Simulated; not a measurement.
## LaPO4: which input changes reach the field gradients?

Cell: a structure deposited in the COD, taken as it stands.

```
La P O
1.0
     6.50340    0.00000    0.00000
     0.00000    7.07050    0.00000
    -4.93534    0.00000    6.64890
La P O
4 4 16
Cartesian
  1.7813 1.1336 4.7770
  -2.6810 4.6689 5.1964
  -0.2133 5.9369 1.8719
  4.2490 2.4016 1.4525
  -1.4324 1.1589 4.6230
  0.5328 4.6941 5.3504
  3.0005 5.9116 2.0259
  1.0353 2.3764 1.2985
  -2.4163 0.0544 4.9847
  1.5166 3.5897 4.9887
  3.9843 7.0161 1.6642
  0.0514 3.4808 1.6602
  -2.3028 2.3439 4.1230
  1.4031 5.8791 5.8504
  3.8708 4.7266 2.5259
  0.1649 1.1914 0.7985
  -0.4654 0.7573 3.4920
  -0.4342 4.2925 6.4813
  2.0335 6.3132 3.1569
  2.0022 2.7780 0.1676
  -0.5175 1.5329 5.7998
  -0.3821 5.0681 4.1735
  2.0856 5.5376 0.8491
  1.9502 2.0024 2.4754
```

Atoms are numbered from 1 in the order listed; like atoms form one site, named after its first atom.

Reference run. The numbers come from a DFT calculation (PBE, plane waves and PAW, scalar-relativistic, 420 eV cutoff, Γ-centred 5×3×4 k-points, Fermi–Dirac smearing 0.02 eV).

It gives V_zz (10²¹ V/m²) La 10.09 (η 0.55), O21 7.93 (η 0.29), P -0.91 (η 0.47), among others. Each of these runs changes the input as listed (caps on SCF iterations aside):

A. scf.eigensolver.kind: not typed → davidson; basis.ecutrho_ratio: not typed → 6; kpoints.mp_grid.grid: [5, 3, 4] → [3, 2, 3]
B. hamiltonian.xc: pbe → revpbe; scf.initial_density.chi_scale: not typed → 0.3; hamiltonian.dispersion: not typed → d3bjatm

**Question.** How does each run end, and how far do the gradients move?

**Answer.** 

```tsv
run	La V_zz (η)	O21 V_zz (η)	P V_zz (η)	largest change of a gradient tensor, all atoms	note
A	10.11 (0.55)	7.93 (0.29)	-0.91 (0.48)	0.03	converged; mesh coarser than the reference's
B	9.93 (0.56)	8.00 (0.31)	-0.90 (0.47)	0.16	converged; another functional
```

Run B moves them most, on La (V_zz from 10.09 to 9.93).

Run A changes basis.ecutrho_ratio, kpoints.mp_grid.grid together, so the table can't tell their shares apart.

In run B the shift comes from hamiltonian.xc: the other keys steer the path to self-consistency or leave the density as it is.

On the reference run: At this cell the PBE pressure is 6 GPa, so with PBE the cell would grow if it were relaxed. The largest force is 1.2 eV/Å, so the atoms aren't at the calculated equilibrium and relaxing them would move these values. Without spin–orbit coupling (the program notes it for La) the gradients can shift by some per cent, and by up to a factor of two, as the program warns.

Run times: 3 timed runs behind this (inputs of 24 atoms) needed 62 s to 3.2 min of wall time each, on one thread of Intel Xeon Platinum 8259CL (Skylake/Cascade Lake). Launch command: `dft run input.yaml --threads 1 --pin off --max-ram 3072MiB --backend cpu --events-out ev --progress --plain --runs-dir out`. The hosts were shared with other jobs. The program was a development build.
